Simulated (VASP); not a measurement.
# FeO: hyperfine tensors, 5 variants

FeO, Fm-3m (no. 225), 2 atoms in the cell. PBE, hyperfine tensors; PAW potentials Fe, O (PBE set).

| Cell | Contact coupling of O (MHz) | Contact coupling of Fe (MHz) |
|---|---|---|
| strain = -0.02 | -66.9 | -12.0 |
| strain = -0.01 | -65.9 | -12.2 |
| as given | -64.9 | -12.4 |
| strain = 0.01 | -63.9 | -12.4 |
| strain = 0.02 | -63.4 | -12.2 |

Limits: The strain is along z alone, with the lattice in the plane and the fractional coordinates held; the run is of a ferromagnetic state, which has no gap here; the crystal's own order may differ; these potentials hold the 3s shell of Fe in the core; contact fields depend strongly on where it sits.

## Input of the first row

INCAR:
```
GGA      = PE             # functional
PREC     = Accurate       # precision mode
ENCUT    = 600            # plane-wave cutoff, eV
EDIFF    = 1E-7           # SCF threshold, eV
LREAL    = F              # projectors in reciprocal space
LASPH    = T              # aspherical terms in the spheres
ALGO     = Normal         # electronic algorithm
NELM     = 120            # most SCF steps
LWAVE    = F              # write WAVECAR
LCHARG   = F              # write CHGCAR
ISMEAR   = 0              # smearing method
SIGMA    = 0.02           # smearing width, eV
ISPIN    = 2              # spin polarisation
MAGMOM   = 3 0            # initial moments
LORBIT   = 11             # projections on sites
LMAXMIX  = 4              # l up to which the mixer works
KPAR     = 2            
LHYPERFINE= T            
NGYROMAG = 1.3789 -5.7742
```

KPOINTS:
```
k-points
0
Gamma
  10 10 10
```

POSCAR:
```
FeO
1.0
    0.0000000000      2.1554000000      2.1122920000
    2.1554000000      0.0000000000      2.1122920000
    2.1554000000      2.1554000000      0.0000000000
Fe O
1 1
Direct
    0.0000000000      0.0000000000      0.0000000000
    0.5000000000      0.5000000000      0.5000000000
```

Commands:
```
cat potpaw_PBE.64/Fe/POTCAR potpaw_PBE.64/O/POTCAR > POTCAR
mpirun -np 2 vasp_std > vasp.out
```

VASP 6.6.1 took 51 s on 2 cores (Intel Xeon Platinum 8488C (Sapphire Rapids)), a shared host.
